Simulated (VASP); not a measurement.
Here is a VASP 6.6.1 calculation.

File INCAR:

```
SYSTEM = LaHg
PREC = Accurate
ENCUT = 520
EDIFF = 1E-6
ISMEAR = 0
SIGMA = 0.1
LREAL = .False.
LASPH = .True.
NELM = 80
ALGO = Normal
ISIF = 2
LWAVE = .False.
LCHARG = .False.
GGA = PE
NBANDS = 18
```

File KPOINTS:

```
regular mesh
0
Gamma
  6 6 6
  0 0 0
```

The input POSCAR:

```
LaHg
1.0
    3.8640000000      0.0000000000      0.0000000000
    0.0000000000      3.8640000000      0.0000000000
    0.0000000000      0.0000000000      3.8640000000
La Hg
1 1
Direct
    0.5000000000      0.5000000000      0.5000000000
    0.0000000000      0.0000000000      0.0000000000
```

Potentials or basis: VASP PAW PBE potentials, release 64 (La, Hg).

Launch:

```sh
$ cat potpaw_PBE.64/La/POTCAR potpaw_PBE.64/Hg/POTCAR > POTCAR
$ mpirun -np 1 vasp_std > vasp.out
```

Q: Estimate the pressure.

A: 2.0 GPa.

Q: Predict the band gap on the k mesh.

A: None (metal or under the smearing width).

The run has no spin-orbit coupling, so splittings on Hg, La are missing.

Time and hardware: the PBE single point behind this (2 atoms in its input) took 14 s of wall time on one MPI rank of AMD EPYC 9R45 (Zen 5). The host was shared with other jobs, which can slow a run.
